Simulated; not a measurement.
**AlGaN2: a test of stability by relaxation**

Aim: for AlGaN2, break the symmetry and see whether a relaxation comes back.

Computed with an electronic-structure code (DFT r2SCAN, scalar-relativistic, plane waves, PAW, unless a step's input says otherwise).

2 further runs of the same task are left out: 2 set aside as unsound or not needed.

## Step 1: The structure to begin with

It takes space group P-4m2 (No. 115, tetragonal). Conventional cell: a = 3.139 Å, b = 3.139 Å, c = 4.422 Å, α = 90.00°, β = 90.00°, γ = 90.00°. Al (site symmetry -4m2) is surrounded by 4 N at 1.89 Å. Ga (site symmetry -4m2) is surrounded by 4 N at 1.95 Å. N (site symmetry 2mm) is surrounded by 2 Al at 1.89 Å and 2 Ga at 1.95 Å.

Structure file:

```
CELL_PARAMETERS angstrom
-3.13853 0.00000 0.00000
0.00000 0.00000 -4.42236
0.00000 -6.27705 0.00000
ATOMIC_POSITIONS crystal
Al 0.50000 0.50000 0.25000
Al 0.50000 0.50000 0.75000
Ga 0.00000 0.00000 0.50000
Ga 0.00000 0.00000 0.00000
N 0.50000 0.26092 0.50000
N 0.50000 0.26092 0.00000
N 0.00000 0.73908 0.25000
N 0.00000 0.73908 0.75000
```

It goes back to an entry of the Materials Project, which need not be the stable form.

It is built from the cell relaxed beforehand with the same method (10.89 Å³/atom).

## Step 2: The undisturbed cell

File input.yaml:

```yaml
crystal:
  lattice:
    - [-3.13852642, 0.0, 0.0]
    - [0.0, 0.0, -4.4223567315]
    - [0.0, -6.27705284, 0.0]
  atoms:
    - { symbol: Al, position: [0.5, 0.5, 0.25] }
    - { symbol: Al, position: [0.5, 0.5, 0.75] }
    - { symbol: Ga, position: [0.0, 0.0, 0.5] }
    - { symbol: Ga, position: [0.0, 0.0, 0.0] }
    - { symbol: "N", position: [0.5, 0.2609168287, 0.5] }
    - { symbol: "N", position: [0.5, 0.2609168287, 0.0] }
    - { symbol: "N", position: [0.0, 0.7390831713, 0.25] }
    - { symbol: "N", position: [0.0, 0.7390831713, 0.75] }
basis:
  ecutwfc: 500
kpoints:
  mp_grid: { grid: [8, 6, 4] }
hamiltonian:
  xc: r2scan
scf:
  occupations: { method: gaussian, width: 0.05 }
output:
  forces: true
  stress: true
  eigenvalues: true
```

Launch:

```
$ dft run input.yaml --threads 1 --pin off --max-ram 2560MiB --backend cpu --events-out ev --progress --plain --runs-dir out
```

What it wrote, shortened:

```text
Warning: RAYON_NUM_THREADS=1 ignored (pool sized by the plan → 1); use --threads N
[...]
Pseudopotentials: kind: paw
Pseudopotential: Al, paw, valence charge 3, recommended cutoff 500 eV (meta_gga), Al.paw
Pseudopotential: Ga, paw, valence charge 13, recommended cutoff 500 eV (meta_gga), Ga.paw
Pseudopotential: N, paw, valence charge 5, recommended cutoff 500 eV (meta_gga), N.paw
Functional definition: r2SCAN
[...]
Crystal: 8 atoms, lattice volume = 87.124 Å³
Basis set: ecut = 500 eV, 2189 PW (Γ), exchange–correlation on 96×144×192 points (64 copies of the dense FFT grid, shifted against one another)
Bands: 34, of which v1, the nominal top of the filled ones, is band 26 counted from 1 (25 counted from 0)
Symmetry: 8 space group operations
Space group: P-4m2 (ITA 115), of the structure as read, at distance tolerance 4.4e-5 Å
k-points: 60 of 192 (time reversal used)
[...]
SCF iter   1: F=—  HF=-10209.413787 eV  |F-HF|=—  |Δ(HF+E_count)|=         —  Δρ=9.79e-3  dr2=4.94e-2  dr2_τ=4.99e-1  ethr=1.77e-3  ⟨swp⟩=6.6  Hψ=9147  notcnv=0  defer=8
[...]
SCF iter   7: F=-10209.615937 eV  HF=-10209.615937 eV  |F-HF|=1.49e-10  |Δ(HF+E_count)|=   8.40e-8  Δρ=4.83e-6  dr2=1.91e-8  dr2_τ=2.35e-9  ethr=1.92e-10  ⟨swp⟩=7.7  Hψ=9187  notcnv=0
[...]
SCF converged after 7 iterations
Free energy (F): -10209.615937 eV
[...]
E sigma→0 (E₀):  -10209.615937 eV
Fermi energy:    9.856747 eV
[...]
--- Forces (eV/Å), atoms counted from 1 ---
  atom   1  Al    -0.00000000     0.00000000     0.00000387
  atom   2  Al    -0.00000000     0.00000000     0.00000387
  atom   3  Ga     0.00000000     0.00000000    -0.00000152
  atom   4  Ga     0.00000000     0.00000000    -0.00000152
  atom   5  N      0.00000000     0.00000000     0.00041304
  atom   6  N      0.00000000     0.00000000     0.00041304
  atom   7  N      0.00000000    -0.00000000    -0.00041361
  atom   8  N      0.00000000    -0.00000000    -0.00041361
[...]
--- Stress (GPa, compression-positive) ---
        0.003516       0.000000       0.000000
        0.000000       0.003500       0.000000
        0.000000       0.000000       0.011478
  P = ⅓ Tr σ = 0.0062 GPa (0.062 kbar)
--- Band table (eV; the first three rows and the last of 60) ---
[...]
```

Run time: 17 s. Hardware: 1 thread of Intel Xeon Platinum 8559C (Emerald Rapids), shared host; peak memory 0.62 GiB.

The cell is repeated 2 times, 8 atoms in all. The reference gives a free energy of -10209.6159 eV, pressure 0.01 GPa, largest force 0.000 eV/Å and gap on the mesh 3.37 eV.

## Step 3: Breaking the symmetry

Cell sheared at random, sigma 0.01, atoms nudged by 0.01 Å. Displacements in the unstrained cell, with the mean shift removed:

| atom | ux (Å) | uy (Å) | uz (Å) |
| --- | --- | --- | --- |
| Al1 | -0.004 | -0.007 | 0.001 |
| Al2 | -0.002 | 0.004 | -0.013 |
| Ga3 | 0.007 | -0.006 | 0.010 |
| Ga4 | -0.003 | -0.006 | 0.009 |
| N5 | 0.012 | 0.002 | 0.011 |
| N6 | -0.022 | 0.014 | 0.001 |
| N7 | 0.013 | 0.010 | -0.006 |
| N8 | 0.000 | -0.011 | -0.013 |

Strain (xx, yy, zz, yz, xz, xy; engineering shear): (-0.0051, 0.0025, 0.0026, -0.0107, -0.0251, -0.0103).

## Step 4: Single point of the disturbed structure

File input.yaml:

```yaml
crystal:
  lattice:
    - [-3.1226139483, 0.016207041, 0.0393188396]
    - [0.0554024124, 0.0237041027, -4.4337532304]
    - [0.032414082, -6.2927016968, 0.0336453873]
  atoms:
    - { symbol: Al, position: [0.501158576, 0.4998501293, 0.251060167] }
    - { symbol: Al, position: [0.5007830165, 0.5029747948, 0.7493494962] }
    - { symbol: Ga, position: [-0.002099777, -0.0023518252, 0.5010262735] }
    - { symbol: Ga, position: [0.0010724846, -0.0020070909, 0.0009998732] }
    - { symbol: "N", position: [0.4961546423, 0.2583194198, 0.4997151194] }
    - { symbol: "N", position: [0.5070142099, 0.2607679347, -0.0022708971] }
    - { symbol: "N", position: [-0.0042291335, 0.7403637886, 0.2483881601] }
    - { symbol: "N", position: [0.0001459811, 0.742082849, 0.7517318077] }
basis:
  ecutwfc: 500
kpoints:
  mp_grid: { grid: [8, 6, 4] }
hamiltonian:
  xc: r2scan
scf:
  occupations: { method: gaussian, width: 0.05 }
output:
  forces: true
  stress: true
  eigenvalues: true
```

Launch:

```
$ dft run input.yaml --threads 1 --pin off --max-ram 2560MiB --backend cpu --events-out ev --progress --plain --runs-dir out
```

What it wrote, shortened:

```text
Warning: RAYON_NUM_THREADS=1 ignored (pool sized by the plan → 1); use --threads N
[...]
Pseudopotentials: kind: paw
Pseudopotential: Al, paw, valence charge 3, recommended cutoff 500 eV (meta_gga), Al.paw
Pseudopotential: Ga, paw, valence charge 13, recommended cutoff 500 eV (meta_gga), Ga.paw
Pseudopotential: N, paw, valence charge 5, recommended cutoff 500 eV (meta_gga), N.paw
Functional definition: r2SCAN
[...]
Crystal: 8 atoms, lattice volume = 87.103 Å³
Basis set: ecut = 500 eV, 2193 PW (Γ), exchange–correlation on 96×144×192 points (64 copies of the dense FFT grid, shifted against one another)
Bands: 34, of which v1, the nominal top of the filled ones, is band 26 counted from 1 (25 counted from 0)
Symmetry: 1 space group operations
Space group: P1 (ITA 1), of the structure as read, at distance tolerance 4.4e-5 Å
k-points: 100 of 192 (time reversal used)
[...]
SCF converged after 8 iterations
Free energy (F): -10209.546936 eV
[...]
E sigma→0 (E₀):  -10209.546936 eV
Fermi energy:    9.892197 eV
[...]
--- Forces (eV/Å), atoms counted from 1 ---
  atom   1  Al     0.44358801     0.21535987     0.25352011
  atom   2  Al     0.26474294    -0.16358877     0.35763825
  atom   3  Ga     0.26378422     0.00526981    -0.07820592
  atom   4  Ga     0.04213695    -0.00820666    -0.36178202
  atom   5  N     -0.31326787     0.04614513    -0.33069562
  atom   6  N      0.12464070    -0.18002532    -0.12582681
  atom   7  N     -0.52974882    -0.25704418     0.09412887
  atom   8  N     -0.29584379     0.34209234     0.19124839
[...]
--- Stress (GPa, compression-positive) ---
        1.875269       0.738469       5.586110
        0.738476      -1.146640       1.858293
        5.586085       1.858283       0.040083
  P = ⅓ Tr σ = 0.2562 GPa (2.562 kbar)
--- Band table (eV; the first three rows and the last of 100) ---
[...]
```

It took 28 s on 1 thread of Intel Xeon Platinum 8559C (Emerald Rapids), shared host; peak memory 0.69 GiB.

## Step 5: Relaxing from there

Changes to input.yaml since step 4:

```diff
@@ -26 +26,5 @@
   eigenvalues: true
+relax:
+  adjacent_minimum: "off"
+  f_tol: 0.01
+  max_steps: 80
```

Launch:

```
$ dft run input.yaml --threads 1 --pin off --max-ram 2560MiB --backend cpu --events-out ev --progress --plain --runs-dir out
```

What it wrote, shortened:

```text
Warning: output.stress: scf.convergence.dr2_threshold = 1e-7 eV (the SCF's general default) is looser than the 8e-10 eV advised for a printed stress (1e-10 eV for each atom of the cell: 8). What an SCF threshold leaves in a stress goes as its square root, and in the free energy as the [...]
Warning: RAYON_NUM_THREADS=1 ignored (pool sized by the plan → 1); use --threads N
[...]
Pseudopotentials: kind: paw
Pseudopotential: Al, paw, valence charge 3, recommended cutoff 500 eV (meta_gga), Al.paw
Pseudopotential: Ga, paw, valence charge 13, recommended cutoff 500 eV (meta_gga), Ga.paw
Pseudopotential: N, paw, valence charge 5, recommended cutoff 500 eV (meta_gga), N.paw
Functional definition: r2SCAN
[...]
Crystal: 8 atoms, lattice volume = 87.103 Å³
Basis set: ecut = 500 eV, 2193 PW (Γ), exchange–correlation on 96×144×192 points (64 copies of the dense FFT grid, shifted against one another)
Bands: 34, of which v1, the nominal top of the filled ones, is band 26 counted from 1 (25 counted from 0)
Symmetry: 1 space group operations
[...]
--- Stress (GPa, compression-positive) ---
        1.516509       0.752293       4.363284
        0.752295      -1.097822       1.934360
        4.363283       1.934357      -0.243923
  P = ⅓ Tr σ = 0.0583 GPa (0.583 kbar)
--- Band table (eV; the first three rows and the last of 100) ---
[...]
--- Relaxed structure (4 steps of the walk, 4 accepted, 0 SCFs on fresh bases) ---
  F+E_penalty+E_count = -10209.57527014 eV   max|allowed force component| = 9.285e-4 eV/Å
  atoms:
    - { symbol: Al, position: [0.49827753165211763, 0.4994685457579477, 0.25032783822015053] }
    - { symbol: Al, position: [0.4982796704055709, 0.49946922016681833, 0.7503278270083704] }
    - { symbol: Ga, position: [-0.003364492891928632, -0.0006624391649585142, 0.5006888521125635] }
    - { symbol: Ga, position: [-0.003360212513898825, -0.0006591857687308287, 0.0006879603037137323] }
    - { symbol: N, position: [0.5018684051922252, 0.26145301168758994, 0.49933897747186995] }
    - { symbol: N, position: [0.5018737660321768, 0.26145675631505055, -0.0006619355996907029] }
    - { symbol: N, position: [0.003212112351105684, 0.7397371864810242, 0.2496450515187048] }
    - { symbol: N, position: [0.0032132196726315596, 0.7397369046252584, 0.7496454289643183] }
```

Run time: 2 min. Hardware: 1 thread of Intel Xeon Platinum 8559C (Emerald Rapids), shared host; peak memory 0.74 GiB.

The steps of the relaxation:

| step | energy from step 1 (eV/cell) | largest force component (eV/Å) |
| --- | --- | --- |
| 1 | 0.0000 | 0.5297 |
| 2 | -0.0203 | 0.3396 |
| 3 | -0.0283 | 0.0345 |
| 4 | -0.0283 | 0.0009 |

Step 1 is the start.

## Step 6: What came out

| quantity | value |
| --- | --- |
| cost of the disturbance | 8.6 meV/atom |
| end of the relaxation, from the reference | +5.1 meV/atom |
| final space group | P1 (tolerance 0.05 Å; reference P-4m2) |

It ends 5.1 meV/atom above the reference, since the strained cell was held fixed.
